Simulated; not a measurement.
# BW: the effect of functional

Crystal: BW.

```xyz
4
Lattice="1.6119 -4.3243 0.0000 1.6119 4.3243 0.0000 0.0000 0.0000 3.1558" Properties=species:S:1:pos:R:3 pbc="T T T"
W     1.6119    3.0736    0.7890
W     1.6119   -3.0736    2.3669
B     1.6119    0.5278    0.7890
B     1.6119   -0.5278    2.3669
```

The cell comes from a database or a generator and needn't be the stable form of this composition.

The cell isn't the ideal one: volume scaled by 1.06.

Alike in all runs:

| Property | Result |
| --- | --- |
| Program | unnamed code |
| Task | single point |
| Potentials or basis | built-in PAW |
| k mesh | 9 × 9 × 9 |
| Occupations | fermi-dirac, width 0.05 eV |
| Spin | no spin polarisation |

```csv
functional,cutoff,pressure (GPa),largest force (eV/Å)
LDA,420 eV (not typed: the program's choice for these potentials),-27.1,0.18
PBEsol,420 eV (not typed: the program's choice for these potentials),-21.7,0.15
r2SCAN,500 eV (not typed: the program's choice for these potentials),?,?
```

Task: What does the run with functional r2SCAN give?

Result: Pressure -19.5 GPa; largest force 0.16 eV/Å.

Caveats: the PAW data sets come from PBE, with cores solved anew for the run's functional, which leaves a small shift of forces and pressure.

Wall-clock times with 4 atoms in the input: PBEsol single point, 4.8 s; LDA single point, 4.8 s; r2SCAN single point, 16 s. They ran on one thread of Intel Xeon at 2.3 GHz. This isn't a like-for-like benchmark. The hosts were shared, so the times are rough. The program was a development build.
